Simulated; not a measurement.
All numbers below come from DFT PBE, scalar-relativistic, plane waves, PAW.

Cutoff 420 eV; k points 14×14×14 on the computed 3-atom cell (Γ-centred); Gaussian smearing, width 0.10 eV; no spin polarisation.

```
CELL_PARAMETERS angstrom
-1.88633 1.88633 4.41500
1.88633 -1.88633 4.41500
1.88633 1.88633 -4.41500
ATOMIC_POSITIONS crystal
Cd 0.33849 0.33849 0.00000
Cd 0.66151 0.66151 0.00000
Hg 0.00000 0.00000 0.00000
```

Problem. Is this geometry at equilibrium? Which atom feels the largest force?

Solution. It isn't. Atom 1 (Cd) feels (0.00, 0.00, -0.37) eV/Å, 0.371 eV/Å in size, and symmetry-related atoms feel the same size.

Problem. Give all forces and the stress.

Solution.
| atom | Fx | Fy | Fz |
| --- | --- | --- | --- |
| Cd1 | 0.000 | 0.000 | -0.371 |
| Cd2 | 0.000 | 0.000 | 0.371 |
| Hg3 | 0.000 | 0.000 | 0.000 |
Stress (GPa, compression positive):
```
7.52 0.00 0.00
0.00 7.52 0.00
0.00 0.00 5.75
```

Spin–orbit coupling is left out, which can shift energies with elements as heavy as these.

Timing: the PBE single point behind this (3 atoms in its input) took 35 s on one thread (processor not recorded). Command: `dft run input.yaml --threads 1 --pin off --max-ram 1331MiB --backend cpu --events-out ev --progress --plain --runs-dir out`. The program was a development build.
